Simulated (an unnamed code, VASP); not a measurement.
# Cross-check of InGaAs2 (In0.525Ga0.475As, zinc blende) between VASP and the unnamed code, part 2 of 2

Aim: how closely do two programs agree when they are given the same cell, functional and k mesh? The cell is invented: As first built, before any earlier steps moved the atoms or strained the cell (in the runner's words): 1x2x2 conventional cells of the InAs type (32 atoms: 8 Ga, 16 As, 8 In); In/Ga share their sites, the best of 600 random draws by like-pair counts in two shells; start lattice by linear mixing of the end members' cells; atoms moved at random by 0.02 A. It may not be a known or stable phase. The structure shown is the end of the unnamed-code relaxation below.

VASP 6.6.1 and the unnamed code.

So far: The starting structure; the unnamed code: relaxation, PBE.

### Step 3. VASP: single point, PBE

Level of this step: PBE; plane waves and PAW (Ga_d, As, In_d); invented cell (VASP).

The same cell, functional, mesh and smearing now go to VASP, with its own data sets.

Lines of VASP's logs that name or quote its potential files are left out.

Input file INCAR:

```
SYSTEM = InGaAs2
PREC = Accurate
ENCUT = 500
EDIFF = 1E-06
NELM = 120
ISMEAR = -1
SIGMA = 0.01
LREAL = Auto
ALGO = Normal
GGA = PE
NBANDS = 168
LORBIT = 11
LWAVE = .FALSE.
LCHARG = .FALSE.
ISIF = 2
ISYM = 0
LASPH = .TRUE.
GGA_COMPAT = .FALSE.
EFERMI = MIDGAP
KPAR = 4
```

Input file POSCAR:

```
InGaAs2
1.0
    5.9636300000     -0.0002900000     -0.0001800000
   -0.0005800000     11.9284000000      0.0071200000
   -0.0003600000      0.0071200000     11.9282600000
Ga As In
8 16 8
Direct
    0.4976300000      0.9955400000      0.2547100000
    0.4976200000      0.2499700000      0.0003100000
    0.0004800000      0.9911300000      0.4962900000
    0.0005900000      0.7538600000      0.2590900000
    0.0004500000      0.5087300000      0.5042400000
    0.0006100000      0.7459400000      0.7415300000
    0.4976600000      0.5043600000      0.7458700000
    0.4979700000      0.7499500000      0.5003100000
    0.2503900000      0.1108300000      0.3772300000
    0.2620700000      0.3703800000      0.1207900000
    0.7195100000      0.1232200000      0.1269600000
    0.7700200000      0.3827400000      0.3830200000
    0.2622400000      0.1294200000      0.8798200000
    0.2501600000      0.3890900000      0.6234400000
    0.7700800000      0.1171100000      0.6174900000
    0.7195000000      0.3766100000      0.8735800000
    0.2389700000      0.6323600000      0.3827500000
    0.2502900000      0.8730400000      0.1394200000
    0.7701800000      0.6326600000      0.1331000000
    0.7451000000      0.8734300000      0.3767300000
    0.2504500000      0.6268600000      0.8612000000
    0.2388600000      0.8674800000      0.6178400000
    0.7451200000      0.6264200000      0.6238000000
    0.7701000000      0.8671800000      0.8674300000
    0.9999200000      0.9995800000      0.0048600000
    0.9998600000      0.2452800000      0.2506500000
    0.9998800000      0.2544500000      0.7500100000
    0.5017400000      0.9957800000      0.7461000000
    0.5016300000      0.2500100000      0.5003700000
    0.9999700000      0.5002400000      0.9956600000
    0.5017100000      0.5040900000      0.2544100000
    0.5018100000      0.7499900000      0.0003500000
```

Input file KPOINTS:

```
Points of the shifted mesh
12
Reciprocal
 0.0000000000  0.2500000000  0.2500000000 1
 0.0000000000  0.2500000000  0.7500000000 1
 0.0000000000  0.7500000000  0.2500000000 1
 0.0000000000  0.7500000000  0.7500000000 1
 0.3333333333  0.2500000000  0.2500000000 1
 0.3333333333  0.2500000000  0.7500000000 1
 0.3333333333  0.7500000000  0.2500000000 1
 0.3333333333  0.7500000000  0.7500000000 1
 0.6666666667  0.2500000000  0.2500000000 1
 0.6666666667  0.2500000000  0.7500000000 1
 0.6666666667  0.7500000000  0.2500000000 1
 0.6666666667  0.7500000000  0.7500000000 1
```

Potentials, in the order of the species: Ga_d, As and In_d (PBE family, release 64).

Run with:

```bash
$ mpirun -np 4 vasp_std
```

Numbers of over 12 decimals in the logs are rounded to 6 here.

What it wrote:

```text
[banner, memory and clock lines left out]
running    4 mpi-ranks, on    1 nodes
[...]
|                                                                             |
|           W    W    AA    RRRRR   N    N  II  N    N   GGGG   !!!           |
|           W    W   A  A   R    R  NN   N  II  NN   N  G    G  !!!           |
|           W    W  A    A  R    R  N N  N  II  N N  N  G       !!!           |
|           W WW W  AAAAAA  RRRRR   N  N N  II  N  N N  G  GGG   !            |
|           WW  WW  A    A  R   R   N   NN  II  N   NN  G    G                |
|           W    W  A    A  R    R  N    N  II  N    N   GGGG   !!!           |
|                                                                             |
|     Inconsistent Bravais lattice types found for crystalline and            |
|     reciprocal lattice:                                                     |
|                                                                             |
|        Crystalline: base-centered monoclinic                                |
[...]
|                                                                             |
|     Suggested SOLUTIONS:                                                    |
|      ) Refine the lattice parameters of your structure,                     |
|      ) and/or try changing SYMPREC.                                         |
|                                                                             |

 LDA part: xc-table for (Slater+PW92), standard interpolation
 POSCAR, INCAR and KPOINTS ok, starting setup
[...]
entering main loop
       N       E                     dE             d eps       ncg     rms          rms(c)
DAV:   1     0.342612543571E+04    0.34261E+04   -0.11509E+05  4056   0.208E+03
DAV:   2     0.693715278069E+03   -0.27324E+04   -0.26635E+04  4040   0.609E+02
DAV:   3    -0.290554004598E+02   -0.72277E+03   -0.68136E+03  4728   0.255E+02
DAV:   4    -0.123746419533E+03   -0.94691E+02   -0.91464E+02  4944   0.821E+01
[...]
DAV:  15    -0.127514783413E+03   -0.93174E-05   -0.81985E-05  4640   0.418E-02    0.114E-02
DAV:  16    -0.127514785655E+03   -0.22417E-05   -0.21873E-05  4392   0.194E-02    0.563E-03
DAV:  17    -0.127514785838E+03   -0.18288E-06   -0.22529E-06  3008   0.226E-02
   1 F= -.12751479E+03 E0= -.12751479E+03  d E =-.221469E-21
```

Hardware: 4 MPI ranks of Intel Xeon Platinum 8259CL at 2.50GHz (Skylake/Cascade Lake), shared host.

OUTCAR, selected parts (step 3):

```text
  Total        0.6191310      0.5933141      0.5987396      0.0192870      0.0938809      0.0118485
  in kB        1.1690236      1.1202771      1.1305214      0.0364172      0.1772631      0.0223721
  external PRESSURE =       1.1399407 kB  Pullay stress =       0.0000000 kB

 POSITION                                       TOTAL-FORCE (eV/Angst)
 -----------------------------------------------------------------------------------
      2.96701     11.87687      3.04525         0.002568     -0.003487      0.002950
      2.96748      2.98160      0.00539         0.000486     -0.001530      0.000540
      0.00211     11.82613      5.92693        -0.003226     -0.001364     -0.000749
      0.00299      8.99419      3.09586        -0.005246     -0.000320      0.003934
      0.00221      6.07192      6.01833        -0.004208      0.000192     -0.000185
      0.00294      8.90315      8.85047        -0.006038      0.000675     -0.003321
      2.96730      6.02137      8.90043         0.001676      0.002931     -0.001337
      2.96909      8.94912      5.97308        -0.000920      0.000195     -0.000382
      1.49303      1.32464      4.50044         0.002688      0.004681     -0.000424
      1.56263      4.41882      1.44340        -0.002153      0.003388      0.003289
      4.29077      1.47051      1.51516         0.006958      0.000170     -0.002434
      4.59175      4.56798      4.57135        -0.000659     -0.001237     -0.000899
      1.56351      1.54996     10.49560        -0.003910     -0.000937     -0.001216
      1.49141      4.64559      7.43928         0.002141     -0.005971      0.000897
[...]
-----------------------------------------------------------------------------------
    total drift:                                0.006377     -0.000162     -0.017826

  FREE ENERGIE OF THE ION-ELECTRON SYSTEM (eV)
  ---------------------------------------------------
  free  energy   TOTEN  =      -127.5147858376 eV

  energy  without entropy=     -127.5147858376  energy(sigma->0) =     -127.51478584

[... 3 further parts left out ...]
[key lines of the parts left out:]
E-fermi :   4.2099
```

The run ends at a pressure of 0.11 GPa, with forces up to 0.0089 eV/Å.

### Step 4. Side by side

Known differences besides the potentials themselves: the data sets hold 576 valence electrons in the unnamed code (on PAW files that the input asks for by source) and 288 in VASP; the cutoff is 1020 eV in the unnamed code and 500 eV in VASP (PREC = Accurate, projectors in real space); the unnamed code's pressure holds a Pulay correction, VASP's none. Total energies have different zeros and are not compared.

The two programs side by side:

```tsv
quantity	unnamed code	VASP	difference
pressure (GPa)	0.03	0.11	-0.09
gap on the k mesh (eV)	0.992	0.987	+0.005
```

The largest component of a force difference here is 9 meV/Å. A gap on the mesh is an upper bound, since the band edges may lie between its points.

### Step 5. The unnamed code: relaxation, PBE with D3(BJ)

This run makes the geometry at which the two programs are then compared. The cell compared in this pair holds 818.39 Å³, against 848.54 Å³ for the pair before.

The structure compared here is the end of the unnamed-code relaxation.

Input file input.yaml:

```yaml
crystal:
  lattice:
    - [5.96363, -0.00029, -0.00018]
    - [-0.00058, 11.9284, 0.00712]
    - [-0.00036, 0.00712, 11.92826]
  atoms:
    - { symbol: Ga, position: [0.49763, 0.99554, 0.25471] }
    - { symbol: Ga, position: [0.49762, 0.24997, 0.00031] }
    - { symbol: Ga, position: [0.00048, 0.99113, 0.49629] }
    - { symbol: Ga, position: [0.00059, 0.75386, 0.25909] }
    - { symbol: Ga, position: [0.00045, 0.50873, 0.50424] }
    - { symbol: Ga, position: [0.00061, 0.74594, 0.74153] }
    - { symbol: Ga, position: [0.49766, 0.50436, 0.74587] }
    - { symbol: Ga, position: [0.49797, 0.74995, 0.50031] }
    - { symbol: As, position: [0.25039, 0.11083, 0.37723] }
    - { symbol: As, position: [0.26207, 0.37038, 0.12079] }
    - { symbol: As, position: [0.71951, 0.12322, 0.12696] }
    - { symbol: As, position: [0.77002, 0.38274, 0.38302] }
    - { symbol: As, position: [0.26224, 0.12942, 0.87982] }
    - { symbol: As, position: [0.25016, 0.38909, 0.62344] }
    - { symbol: As, position: [0.77008, 0.11711, 0.61749] }
    - { symbol: As, position: [0.7195, 0.37661, 0.87358] }
    - { symbol: As, position: [0.23897, 0.63236, 0.38275] }
    - { symbol: As, position: [0.25029, 0.87304, 0.13942] }
    - { symbol: As, position: [0.77018, 0.63266, 0.1331] }
    - { symbol: As, position: [0.7451, 0.87343, 0.37673] }
    - { symbol: As, position: [0.25045, 0.62686, 0.8612] }
    - { symbol: As, position: [0.23886, 0.86748, 0.61784] }
    - { symbol: As, position: [0.74512, 0.62642, 0.6238] }
    - { symbol: As, position: [0.7701, 0.86718, 0.86743] }
    - { symbol: In, position: [0.99992, 0.99958, 0.00486] }
    - { symbol: In, position: [0.99986, 0.24528, 0.25065] }
    - { symbol: In, position: [0.99988, 0.25445, 0.75001] }
    - { symbol: In, position: [0.50174, 0.99578, 0.7461] }
    - { symbol: In, position: [0.50163, 0.25001, 0.50037] }
    - { symbol: In, position: [0.99997, 0.50024, 0.99566] }
    - { symbol: In, position: [0.50171, 0.50409, 0.25441] }
    - { symbol: In, position: [0.50181, 0.74999, 0.00035] }
kpoints:
  mp_grid: { grid: [3, 2, 2], shift: [0.0, 0.5, 0.5] }
hamiltonian:
  xc: pbe
  dispersion: d3bj
scf:
  occupations: { method: fermi_dirac, width: 0.01 }
output:
  forces: true
  stress: true
relax:
  f_tol: 0.02
  max_steps: 25
  cell: { stress_tol: 0.1 }
```

Run with:

```bash
$ dft run input.yaml --threads 4 --pin off --max-ram 15360MiB --backend cpu --events-out ev --progress --plain --runs-dir out
```

What it wrote:

```text
[...]
Crystal: 32 atoms, lattice volume = 848.535 Å³
Basis set: ecut = 420 eV, 16535 PW (Γ), exchange–correlation on 80×160×160 points (8 copies of the dense FFT grid, shifted against one another)
Bands: 269, of which v1, the nominal top of the filled ones, is band 224 counted from 1 (223 counted from 0)
Symmetry: 1 space group operations
[...]
- { symbol: In, position: [0.999597, 0.999420, 0.00500929] }
    - { symbol: In, position: [0.999607, 0.245179, 0.250810] }
    - { symbol: In, position: [0.999608, 0.254632, 0.749799] }
    - { symbol: In, position: [0.501040, 0.995439, 0.745790] }
    - { symbol: In, position: [0.500858, 0.249952, 0.500310] }
    - { symbol: In, position: [0.999609, 0.500435, 0.995553] }
    - { symbol: In, position: [0.501037, 0.504423, 0.254777] }
    - { symbol: In, position: [0.500876, 0.749951, 0.00030696] }
[key lines of the parts left out:]
SCF converged after 7 iterations
Free energy (F): -152764.122458 eV
Fermi energy:    8.272443 eV
P = ⅓ Tr σ = -0.0450 GPa (-0.450 kbar)
```

It took 4.3 min on 4 threads of Arm Neoverse V1, shared host; peak memory 4.4 GiB.

### Step 6. VASP: single point, PBE with D3(BJ)

The same cell, functional, mesh and smearing now go to VASP, with its own data sets.

INCAR, as its differences from that of step 3:

```diff
@@ -10,2 +10,3 @@
 GGA = PE
+IVDW = 12
 NBANDS = 168
```

Input file POSCAR:

```
InGaAs2
1.0
    5.8910760000     -0.0000680000     -0.0000440000
   -0.0001350000     11.7864590000      0.0142160000
   -0.0000880000      0.0142160000     11.7864580000
Ga As In
8 16 8
Direct
    0.4984400000      0.9951400000      0.2550800000
    0.4983900000      0.2499500000      0.0003000000
    0.0003400000      0.9905000000      0.4960800000
    0.0003600000      0.7541200000      0.2597200000
    0.0003400000      0.5093500000      0.5044900000
    0.0003700000      0.7457100000      0.7408800000
    0.4984400000      0.5047300000      0.7454900000
    0.4985600000      0.7499400000      0.5003000000
    0.2505300000      0.1101700000      0.3772900000
    0.2625800000      0.3703800000      0.1207500000
    0.7187000000      0.1230100000      0.1272000000
    0.7707600000      0.3831500000      0.3834900000
    0.2626300000      0.1294700000      0.8798500000
    0.2504700000      0.3896800000      0.6233100000
    0.7707700000      0.1167000000      0.6170800000
    0.7187000000      0.3768400000      0.8733700000
    0.2389000000      0.6329000000      0.3832600000
    0.2504800000      0.8729400000      0.1400500000
    0.7707700000      0.6331300000      0.1335100000
    0.7448000000      0.8731600000      0.3770500000
    0.2505400000      0.6269200000      0.8605500000
    0.2388700000      0.8669600000      0.6173300000
    0.7448100000      0.6266900000      0.6235200000
    0.7707700000      0.8667200000      0.8670500000
    0.9996000000      0.9994200000      0.0050100000
    0.9996100000      0.2451800000      0.2508100000
    0.9996100000      0.2546300000      0.7498000000
    0.5010400000      0.9954400000      0.7457900000
    0.5008600000      0.2499500000      0.5003100000
    0.9996100000      0.5004300000      0.9955500000
    0.5010400000      0.5044200000      0.2547800000
    0.5008800000      0.7499500000      0.0003100000
```

KPOINTS is that of step 3.

Run with:

```bash
$ mpirun -np 4 vasp_std
```

What it wrote:

```text
[banner, memory and clock lines left out]
running    4 mpi-ranks, on    1 nodes
[...]
LDA part: xc-table for (Slater+PW92), standard interpolation
 POSCAR, INCAR and KPOINTS ok, starting setup
[...]
entering main loop
       N       E                     dE             d eps       ncg     rms          rms(c)
DAV:   1     0.349705730194E+04    0.34971E+04   -0.11511E+05  4048   0.211E+03
DAV:   2     0.719444066794E+03   -0.27776E+04   -0.27051E+04  4040   0.624E+02
DAV:   3    -0.244138530024E+02   -0.74386E+03   -0.70230E+03  4688   0.260E+02
DAV:   4    -0.123421553272E+03   -0.99008E+02   -0.95494E+02  4904   0.850E+01
[...]
DAV:  15    -0.127293904391E+03   -0.14434E-04   -0.94085E-05  4584   0.455E-02    0.167E-02
DAV:  16    -0.127293906819E+03   -0.24280E-05   -0.24418E-05  4560   0.204E-02    0.102E-02
DAV:  17    -0.127293906795E+03    0.24265E-07   -0.21325E-06  3048   0.161E-02
   1 F= -.13744049E+03 E0= -.13744049E+03  d E =0.000000E+00
```

From OUTCAR (step 6):

```text
 Edisp (eV)  -10.14658

  Total       0.25116     0.28615     0.27851     0.00592    -0.03456     0.00394
  in kB       0.49170     0.56020     0.54524     0.01160    -0.06766     0.00771
  external pressure =        0.53 kB  Pullay stress =        0.00 kB

 POSITION                                       TOTAL-FORCE (eV/Angst)
 -----------------------------------------------------------------------------------
      2.93619     11.73277      3.02061         0.001029      0.009934     -0.009914
      2.93602      2.94600      0.00707        -0.003787     -0.001230      0.001938
      0.00183     11.68154      5.86111         0.005925      0.013058      0.004239
      0.00200      8.89210      3.07190         0.004716     -0.005494     -0.010687
      0.00189      6.01060      5.95339         0.005401     -0.013226     -0.003330
      0.00201      8.79981      8.74295         0.005041      0.005080      0.011151
      2.93621      5.95954      8.79384         0.001421     -0.011290      0.012584
      2.93691      8.84622      5.90740         0.002717     -0.000574      0.001620
      1.47584      1.30386      4.44847        -0.004963      0.028525      0.003378
      1.54682      4.36717      1.42847        -0.013498      0.009604      0.013646
      4.23389      1.45161      1.50095         0.018205      0.005327     -0.003221
      4.54052      4.52138      4.52540        -0.001996     -0.018314     -0.017733
      1.54708      1.53848     10.37214        -0.012328     -0.010560     -0.014525
      1.47543      4.60179      7.35215        -0.005531     -0.026744     -0.002082
[...]
-----------------------------------------------------------------------------------
    total drift:                               -0.002089      0.004139     -0.023311

  FREE ENERGIE OF THE ION-ELECTRON SYSTEM (eV)
  ---------------------------------------------------
  free  energy   TOTEN  =      -137.4404899661 eV

  energy  without entropy=     -137.4404899661  energy(sigma->0) =     -137.44048997

[... 1 part as in an earlier step ...]

[... 2 further parts left out ...]
[key lines of the parts left out:]
E-fermi :   4.5928
```

The run ends at a pressure of 0.05 GPa, with forces up to 0.032 eV/Å.

### Step 7. Side by side

What differs besides the data sets and the points named for the pairs above, as far as they apply: the data sets hold 448 valence electrons in the unnamed code (on its default PAW (the set named soft_2) files) and 288 in VASP; the cutoff is 420 eV in the unnamed code and 500 eV in VASP (PREC = Accurate, projectors in real space). Total energies have different zeros and are not compared.

Both answers:

```tsv
quantity	unnamed code	VASP	difference
pressure (GPa)	-0.05	0.05	-0.10
gap on the k mesh (eV)	1.065	1.061	+0.004
```

The largest component of a force difference here is 10 meV/Å. A gap on the mesh is an upper bound, since the band edges may lie between its points.

### Step 8. Results

| Item | Value |
| --- | --- |
| difference in gap on the k mesh (single point, PBE) | 0.0050 eV |
| difference in gap on the k mesh (single point, PBE with D3(BJ)) | 0.0041 eV |

In words: The difference in gap on the k mesh is 0.0050 eV (single point, PBE), within the 0.08 eV picked in this series as the mark of a large difference. The data sets hold unlike numbers of valence electrons (576 in the unnamed code and 288 in VASP and 448 in the unnamed code and 288 in VASP), so part of the differences may come from the potentials. How closely two codes agree says nothing of how well the functional describes the real material.

[Lines on the potential files, build, host, timing and source positions are cut from VASP's logs without a mark.]

[Logs are printed without paths, hosts, clocks, repeated set-up lines and the standing remarks that a program may print on its own settings, such as how far it seeks lower states.]

[Hosts, paths, dates, database ids (printed as entryN), source tags and the programs' standing remarks are cut or masked in the printed files.]

[VASP runs that did not converge can be left out without a line of their own.]
